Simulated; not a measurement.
# Calculated with an electronic-structure code: SrBi2O6, single run

input.yaml:

```yaml
crystal:
  lattice:
    - [5.60420588, 0.0, 0.0]
    - [-2.80210294, 4.8533843, 0.0]
    - [0.0, 0.0, 5.401303]
  atoms:
    - { symbol: Sr, position: [0.0, 0.0, 0.0] }
    - { symbol: Bi, position: [0.33333, 0.66667, 0.5] }
    - { symbol: Bi, position: [0.66667, 0.33333, 0.5] }
    - { symbol: O, position: [0.6278, 0.0, 0.2764] }
    - { symbol: O, position: [0.0, 0.6278, 0.2764] }
    - { symbol: O, position: [0.3722, 0.3722, 0.2764] }
    - { symbol: O, position: [0.0, 0.3722, 0.7236] }
    - { symbol: O, position: [0.3722, 0.0, 0.7236] }
    - { symbol: O, position: [0.6278, 0.6278, 0.7236] }
  symmetry: { tolerance: 0.0003 }
kpoints:
  mp_grid: { grid: [4, 4, 4], shift: [0, 0, 0] }
magnetization:
  spin_polarized: false
scf:
  occupations: { method: fermi_dirac }
  max_iter: 50
hamiltonian:
  pseudopotentials: { kind: paw }
  xc: pbe
basis:
  ecutwfc: 420
  ecutrho_ratio: 2
output:
  forces: true
  stress: true
  eigenvalues: true
```

Run with:

```bash
dft run input.yaml --threads 1 --pin off --max-ram 2560MiB --backend cpu --events-out ev --progress --plain --runs-dir out
```

Origin of the cell: a database entry, scaled a little.

The smearing width isn't typed, so it takes its default of 0.1 eV.

Output (shortened):

```
Warning: the atoms were moved onto the symmetric positions of the space group found under crystal.symmetry.tolerance 3.0e-4 (fractional; no operation is sought that the atoms, as they stand i […]
Warning: basis.ecutrho_ratio = 2 (ecutrho = 840 eV) is below the records' recommended 1680 eV
settings of this run that can trade accuracy for cost: basis.ecutrho_ratio < 4. Do not mix this run's numbers with those of runs without the same settings; the input reference describes each key
Pseudopotentials: kind: paw
Pseudopotential: Sr, paw, valence charge 10, recommended cutoff 420 eV (normal), Sr.paw
Pseudopotential: Bi, paw, valence charge 15, recommended cutoff 420 eV (normal), Bi.paw
Pseudopotential: O, paw, valence charge 6, recommended cutoff 420 eV (normal), O.paw
Functional definition: PBE
  exchange = pbe_x(kappa = kappa, mu = beta*pi^2/3)
  correlation = pbe_c(beta = beta)
Crystal: 9 atoms, lattice volume = 146.912 Å³
Basis set: ecut = 420 eV, 2863 PW (Γ), exchange–correlation on 64×64×64 points (8 copies of the dense FFT grid, shifted against one another)
[… 10 lines left out …]
Initial density: superposition of atomic densities (neutral atoms: chi_scale 0, normalization atom), corrected by the library's trained network
Functional: x = pbe(κ = 0.804, μ = 0.219515), c = pbe(β = 0.066725)
SCF iter   1: F=—  HF=-31739.352074 eV  Δρ=2.18e-3  dr2=3.00e-3  defer=15
SCF iter   2: F=—  HF=-31739.357384 eV  Δρ=1.01e-3  dr2=5.36e-4  defer=18
SCF iter   3: F=—  HF=-31739.357799 eV  Δρ=4.76e-4  dr2=1.10e-4  defer=11
SCF iter   4: F=—  HF=-31739.357978 eV  Δρ=1.40e-4  dr2=1.60e-5  defer=11
SCF iter   5: F=—  HF=-31739.357846 eV  Δρ=3.31e-5  dr2=2.04e-6  defer=11
SCF iter   6: F=—  HF=-31739.357847 eV  Δρ=7.13e-6  dr2=1.60e-7  defer=11
SCF iter   7: F=-31739.357847 eV  HF=-31739.357847 eV  Δρ=1.76e-6  dr2=7.93e-9
SCF 1 converged in 7 iterations: F = -31739.357847 eV  dr2 = 7.93e-9
SCF converged after 7 iterations
Free energy (F): -31739.357847 eV
Harris-Foulkes:  -31739.357847 eV  (|F-HF|=2.47e-9)
Internal energy: -31739.357241 eV  (E = F + TS)
E sigma→0 (E₀):  -31739.357544 eV
Entropy (-TS):   -0.000606 eV (-0.067 meV/atom)
[… 22 lines left out …]
  atom   6  O      0.016811     0.029117     0.218237
  atom   7  O     -0.016811     0.029117    -0.218237
  atom   8  O      0.033622    -0.000000    -0.218237
  atom   9  O     -0.016811    -0.029117    -0.218237
  max |Σ_I F_I| component: 2.78e-17 eV/Å
--- Stress (GPa, compression-positive) ---
        1.956715       0.000000       0.000000
        0.000000       1.956715       0.000000
        0.000000       0.000000       0.375746
  P = ⅓ Tr σ = 1.4297 GPa (14.297 kbar)
settings of this run that can trade accuracy for cost: basis.ecutrho_ratio < 4. Do not mix this run's numbers with those of runs without the same settings; the input reference describes each key
```

**Question.** Why shouldn't this run be trusted?

**Answer.** It holds a density cutoff below four times the waves': `basis.ecutrho_ratio` typed as 2. The run converged. Its numbers aren't properties of the system.

It ran for 5.8 s on 1 thread of Arm Neoverse V2 (shared host), peak memory 0.39 GiB, from the program's own first density.
